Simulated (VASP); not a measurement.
# NaMgF3 (Pm-3m) in VASP: G0W0 quasiparticle levels with PBEsol

Aim: the G0W0 quasiparticle levels of NaMgF3 with PBEsol.

Program: VASP 6.6.1. These are calculated values, not measurements. Logs are shortened: lines on timing, memory, paths and dates and some standing lists are left out, and cuts for length are marked.

## (1) The structure

It takes space group Pm-3m (No. 221, cubic). Conventional cell: a = 3.951 Å, b = 3.951 Å, c = 3.951 Å, α = 90.00°, β = 90.00°, γ = 90.00°. Mg (site symmetry m-3m) is surrounded by 6 F at 1.98 Å. Na (site symmetry m-3m) is surrounded by 12 F at 2.79 Å. F (site symmetry 4/mmm) has 2 Mg at 1.98 Å as nearest neighbours.

The cell comes from a database or a generator and needn't be the stable form of this composition.

## (2) G0W0 quasiparticle levels, PBEsol

The input, POSCAR:

```
NaMgF3
1.0
    3.9508390000      0.0000000000      0.0000000000
    0.0000000000      3.9508390000      0.0000000000
    0.0000000000      0.0000000000      3.9508390000
Mg Na F
1 1 3
Direct
    0.5000000000      0.5000000000      0.5000000000
    0.0000000000      0.0000000000      0.0000000000
    0.0000000000      0.5000000000      0.5000000000
    0.5000000000      0.0000000000      0.5000000000
    0.5000000000      0.5000000000      0.0000000000
```

The input, INCAR.step1:

```
SYSTEM = NaMgF3
PREC = Accurate
ENCUT = 500
EDIFF = 1E-8
ISMEAR = 0
SIGMA = 0.01
LREAL = .False.
LASPH = .True.
NELM = 60
ALGO = Normal
LWAVE = .True.
LCHARG = .False.
GGA = PS
KPAR = 4
```

The input, INCAR.step2:

```
SYSTEM = NaMgF3
PREC = Accurate
ENCUT = 500
EDIFF = 1E-8
ISMEAR = 0
SIGMA = 0.01
LREAL = .False.
LASPH = .True.
NELM = 1
ALGO = Exact
LWAVE = .True.
LCHARG = .False.
GGA = PS
NBANDS = 273
LOPTICS = .True.
ISTART = 1
KPAR = 4
```

The input, INCAR.step3:

```
SYSTEM = NaMgF3
PREC = Accurate
ENCUT = 500
EDIFF = 1E-8
ISMEAR = 0
SIGMA = 0.01
LREAL = .False.
LASPH = .True.
ALGO = EVGW0
LWAVE = .False.
LCHARG = .False.
GGA = PS
NELMGW = 1
NBANDS = 273
ENCUTGW = 150
NOMEGA = 50
PRECFOCK = Fast
ISTART = 1
NBANDSGW = 24
KPAR = 4
```

The input, KPOINTS:

```
regular mesh
0
Gamma
  4 4 4
  0 0 0
```

Potentials or basis: VASP PAW PBE potentials, release 64 (Mg_GW, Na_sv_GW, F_GW).

On the command line:

```console
> cat potpaw_PBE.64/Mg_GW/POTCAR potpaw_PBE.64/Na_sv_GW/POTCAR potpaw_PBE.64/F_GW/POTCAR > POTCAR
> cp INCAR.step1 INCAR
> mpirun -np 4 vasp_std > vasp.out
> cp INCAR.step2 INCAR
> mpirun -np 4 vasp_std > vasp.out
> cp INCAR.step3 INCAR
> mpirun -np 4 vasp_std > vasp.out
```

OUTCAR:

```text
SYSTEM = NaMgF3
   PREC = Accurate
   ENCUT = 500
   EDIFF = 1E-8
   ISMEAR = 0
   LREAL = .False.
   LASPH = .True.
   GGA = PS
   NELMGW = 1
   ENCUTGW = 150
   PRECFOCK = Fast
   ISTART = 1

 ion  position               nearest neighbor table
   1  0.500  0.500  0.500-   3 1.98   4 1.98   5 1.98   5 1.98   4 1.98   3 1.98
   2  0.000  0.000  0.000-
   3  0.000  0.500  0.500-   1 1.98   1 1.98
   4  0.500  0.000  0.500-   1 1.98   1 1.98
   5  0.500  0.500  0.000-   1 1.98   1 1.98

  LATTYP: Found a simple cubic cell.
 ALAT       =     3.9508390000

  Lattice vectors:

 A1 = (   3.9508390000,   0.0000000000,   0.0000000000)
 A2 = (   0.0000000000,   3.9508390000,   0.0000000000)
 A3 = (   0.0000000000,   0.0000000000,   3.9508390000)

Analysis of symmetry for initial positions (statically):
=====================================================================
 Subroutine PRICEL returns:
 Original cell was already a primitive cell.

 Routine SETGRP: Setting up the symmetry group for a
 simple cubic supercell.

 Subroutine GETGRP returns: Found 48 space group operations
 (whereof 48 operations were pure point group operations)
 out of a pool of 48 trial point group operations.

The static configuration has the point symmetry O_h .

Analysis of symmetry for dynamics (positions and initial velocities):
=====================================================================
 Subroutine PRICEL returns:
 Original cell was already a primitive cell.

 Routine SETGRP: Setting up the symmetry group for a
 simple cubic supercell.

 Subroutine GETGRP returns: Found 48 space group operations
 (whereof 48 operations were pure point group operations)
 out of a pool of 48 trial point group operations.

The dynamic configuration has the point symmetry O_h .

 Subroutine INISYM returns: Found 48 space group operations
 (whereof 48 operations are pure point group operations),
 and found     1 'primitive' translations

----------------------------------------------------------------------------------------

                                     Primitive cell

  volume of cell :      61.6692

  direct lattice vectors                    reciprocal lattice vectors
     3.950839000  0.000000000  0.000000000     0.253110795  0.000000000  0.000000000
     0.000000000  3.950839000  0.000000000     0.000000000  0.253110795  0.000000000
     0.000000000  0.000000000  3.950839000     0.000000000  0.000000000  0.253110795

  length of vectors
     3.950839000  3.950839000  3.950839000     0.253110795  0.253110795  0.253110795

  position of ions in fractional coordinates (direct lattice)
     0.500000000  0.500000000  0.500000000
     0.000000000  0.000000000  0.000000000
     0.000000000  0.500000000  0.500000000
     0.500000000  0.000000000  0.500000000
     0.500000000  0.500000000  0.000000000

  ion indices of the primitive-cell ions
   primitive index   ion index
                 1           1
                 2           2
                 3           3
                 4           4
                 5           5

----------------------------------------------------------------------------------------

 KPOINTS: regular mesh

Automatic generation of k-mesh.
 Grid dimensions read from file:
 generate k-points for:    4    4    4

 Generating k-lattice:

  Cartesian coordinates                     Fractional coordinates (reciprocal lattice)
     0.063277699  0.000000000  0.000000000     0.250000000  0.000000000  0.000000000
     0.000000000  0.063277699  0.000000000     0.000000000  0.250000000  0.000000000
     0.000000000  0.000000000  0.063277699     0.000000000  0.000000000  0.250000000

  Length of vectors
     0.063277699  0.063277699  0.063277699

  Shift w.r.t. Gamma in fractional coordinates (k-lattice)
     0.000000000  0.000000000  0.000000000

 Subroutine IBZKPT returns following result:
 ===========================================

 Found     10 irreducible k-points:

 Following reciprocal coordinates:
            Coordinates               Weight
  0.000000  0.000000  0.000000      1.000000
  0.250000  0.000000  0.000000      6.000000
  0.500000  0.000000  0.000000      3.000000
  0.250000  0.250000  0.000000     12.000000
  0.500000  0.250000  0.000000     12.000000
  0.500000  0.500000  0.000000      3.000000
  0.250000  0.250000  0.250000      8.000000
  0.500000  0.250000  0.250000     12.000000
  0.500000  0.500000  0.250000      6.000000
  0.500000  0.500000  0.500000      1.000000
   k-points           NKPTS =     10   k-points in BZ     NKDIM =     64   number of bands    NBANDS=    273
   number of dos      NEDOS =    301   number of ions     NIONS =      5
   total plane-waves  NPLWV =  27000
   dimension x,y,z NGX =    30 NGY =   30 NGZ =   30
   dimension x,y,z NGXF=    60 NGYF=   60 NGZF=   60
   ions per type =               1   1   3
   NGX,Y,Z   is equivalent  to a cutoff of  12.62, 12.62, 12.62 a.u.
   NGXF,Y,Z  is equivalent  to a cutoff of  25.25, 25.25, 25.25 a.u.
 SYSTEM =  NaMgF3
   PREC   = accura    normal or accurate (medium, high low for compatibility)
   ISTART =      1    job   : 0-new  1-cont  2-samecut
   ICHARG =      0    charge: 1-file 2-atom 10-const
   ISPIN  =      1    spin polarized calculation?
   LNONCOLLINEAR =      F non collinear calculations
   LSORBIT =      F    spin-orbit coupling
   LASPH  =      T    aspherical Exc in radial PAW
   ENCUT  =  500.0 eV  36.75 Ry    6.06 a.u.   7.20  7.20  7.20*2*pi/ulx,y,z
   NELM   =     60;   NELMIN=  2; NELMDL=  0     # of ELM steps
   EDIFF  = 0.1E-07   stopping-criterion for ELM
   LREAL  =      F    real-space projection
   EDIFFG = 0.1E-06   stopping-criterion for IOM
   NSW    =      0    number of steps for IOM
   IBRION =     -1    ionic relax: 0-MD 1-quasi-New 2-CG
   NFREE  =      0    steps in history (QN), initial steepest desc. (CG)
   ISIF   =      0    stress and relaxation
   ISYM   =      3    0-nonsym 1-usesym 2-fastsym
   POTIM  = 0.5000    time-step for ionic-motion
   TEBEG  =    0.0;   TEEND  =   0.0 temperature during run
   PSTRESS=    0.0 pullay stress
   NELECT =      32.0000    total number of electrons
   NUPDOWN=      -1.0000    fix difference up-down
   EMIN   =  10.00;   EMAX   =-10.00  energy-range for DOS
   EFERMI =   0.00;   METHOD = LEGACY
   ISMEAR =     0;   SIGMA  =   0.01  broadening in eV -4-tet -1-fermi 0-gaus
   EFERMI_NEDOS =   21; number of points for ismear=-14 and -15
   IALGO  =     38    algorithm
   IMIX   =      4    mixing-type and parameters
     AMIX     =   0.40;   BMIX     =  1.00
     AMIX_MAG =   1.60;   BMIX_MAG =  1.00
  volume/ion in A,a.u.               =      12.33        83.23
  Fermi-wavevector in a.u.,A,eV,Ry     =   1.315534  2.485999 23.546655  1.730630
  Thomas-Fermi vector in A             =   2.445710
   LORBIT       =      0    0 simple, 1 ext, 2 COOP (PROOUT), +10 PAW based schemes
   GGA     = PS    functional components
   LHFCALC =     T    Hartree Fock is set to
   PRECFOCK=fast      Normal, Fast or Accurate (Low or Medium for compatibility)
   ENCUT4O =  -1.0   cutoff for four orbital integrals eV
   NKREDX  =     1    reduce k-point grid by
   NKREDY  =     1    reduce k-point grid by
   NKREDZ  =     1    reduce k-point grid by
   AEXX    =    1.0000 exact exchange contribution
   HFSCREEN=    0.0000 screening length (either q_TF or 0.3 A-1)
   HFSCREENC=   0.0000 screening length for correlation (either q_TF or 0.3 A-1)
   ENCUTFOCK=  -1.0 apply spherical cutoff to Coloumb kernel
   IVDW    =     0    specifies the selected vdW correction
   LEPSILON=     F    determine dielectric tensor
   LRPA    =     F    only Hartree local field effects (RPA)
   LRPAFORCE           =     F    calculate RPA forces
   ENCUTGW             = 150.0    cutoff for response function in eV
   ENCUTGWSOFT         = 120.0    soft cutoff for Coulomb kernel in GW response function in eV
   ENCUTLF             =  -1.0    cutoff for local field effects
   NELMGW              =     1    number of iterations in solving QP/BSE equation
   NELMHF              =     1    number of iterations in the inner HF iteration
   NKREDLFX            =     1    NKREDLFY  =   1   NKREDLFZ  =   1
 non-spin polarized calculation
 Gauss-broadening in eV      SIGMA  =   0.01
  energy-cutoff  :      500.00
  volume of cell :       61.67
 maximum number of plane-waves:      1596
 NGX is ok and might be reduce to    30
  NGX = 16; NGY = 16; NGZ = 16
   NGX = 15   NGY = 15   NGZ = 15
 maximum number of plane-waves:       280

 QP shifts <psi_nk| G(iteration)W_0 |psi_nk>: iteration 1
 for sc-GW calculations column KS-energies equals QP-energies in previous step
 and V_xc(KS)=  KS-energies - (<T + V_ion + V_H > + <T+V_H+V_ion>^1  + <V_x>^1)

 k-point   1 :       0.0000    0.0000    0.0000
  band No.  KS-energies  QP-energies   sigma(KS)   V_xc(KS)     V^pw_x(r,r')   Z            occupation Imag(sigma)

      1     -49.3593     -59.7165     -41.6646     -28.8871     -49.0526       0.8106       2.0000       0.3577
      2     -21.5216     -26.1191     -27.9501     -22.0192     -36.3393       0.7752       2.0000       1.2087
      3     -21.4543     -28.2350     -36.1170     -28.1220     -41.3466       0.8481       2.0000       0.1537
      4     -21.4543     -28.2350     -36.1170     -28.1220     -41.3466       0.8481       2.0000       0.1537
      5     -21.4543     -28.2350     -36.1170     -28.1220     -41.3466       0.8481       2.0000       0.1537
      6     -20.7492     -25.4107     -28.8822     -22.9999     -37.2666       0.7925       2.0000       1.1648
[... 16 lines left out ...]
     23      13.8888      16.2156      -9.5297     -12.2661      -6.4021       0.8503       0.0000      -0.2052
     24      14.6686      16.5311      -5.6589      -7.7763      -2.3770       0.8796       0.0000      -0.1461

 k-point   2 :       0.2500    0.0000    0.0000
  band No.  KS-energies  QP-energies   sigma(KS)   V_xc(KS)     V^pw_x(r,r')   Z            occupation Imag(sigma)

      1     -49.3591     -59.7354     -41.6649     -28.8874     -49.0529       0.8121       2.0000       0.3576
      2     -21.5874     -27.3859     -32.5054     -25.3720     -39.0603       0.8129       2.0000       0.6094
      3     -21.4536     -28.2443     -36.1192     -28.1246     -41.3488       0.8494       2.0000       0.1532
      4     -21.4536     -28.2443     -36.1192     -28.1246     -41.3488       0.8494       2.0000       0.1532
      5     -21.3005     -26.7138     -31.4731     -24.7307     -38.6011       0.8029       2.0000       0.7712
      6     -20.8198     -25.5143     -28.9783     -23.0413     -37.2909       0.7907       2.0000       1.1432
[... 16 lines left out ...]
     23      14.9292      17.1818      -8.0083     -10.6255      -4.7262       0.8607       0.0000      -0.1859
     24      14.9292      17.1818      -8.0083     -10.6255      -4.7262       0.8607       0.0000      -0.1859
[... 194 lines left out ...]
     23      13.4247      15.5423      -7.8382     -10.2871      -4.6909       0.8647       0.0000      -0.1754
     24      14.6185      17.3085     -10.0798     -13.2559      -6.7708       0.8470       0.0000      -0.1898

 k-point  10 :       0.5000    0.5000    0.5000
  band No.  KS-energies  QP-energies   sigma(KS)   V_xc(KS)     V^pw_x(r,r')   Z            occupation Imag(sigma)

      1     -49.3584     -59.8591     -41.6645     -28.8891     -49.0527       0.8219       2.0000       0.3573
      2     -21.4631     -28.2437     -36.0834     -28.0932     -41.3104       0.8486       2.0000       0.1549
      3     -21.4631     -28.2437     -36.0834     -28.0932     -41.3104       0.8486       2.0000       0.1549
      4     -21.4631     -28.2437     -36.0834     -28.0932     -41.3104       0.8486       2.0000       0.1549
      5     -20.9457     -25.5610     -28.6498     -22.7456     -37.0306       0.7817       2.0000       1.1698
      6     -20.9457     -25.5610     -28.6498     -22.7456     -37.0306       0.7817       2.0000       1.1698
[... 16 lines left out ...]
     23      11.6344      13.7439      -9.5819     -12.0455      -6.7944       0.8563       0.0000      -0.1694
     24      14.1704      17.1092     -11.7150     -15.2192      -8.4571       0.8387       0.0000      -0.1972
```

Wall time 3.3 min (4 MPI ranks of Intel Xeon Platinum 8259CL at 2.50GHz (Skylake/Cascade Lake), shared host); peak memory 0.76 GiB.

Results:

```
Band gap on the k mesh, mean-field level : 5.86 eV, indirect (least direct gap 6.30 eV)
Quasiparticle gap                        : 10.18 eV
Least direct quasiparticle gap           : 10.64 eV
```

Caveat: bands, screening cutoff and mesh are small and nothing is extrapolated, so the quasiparticle values aren't converged. A k mesh can miss the band edges.
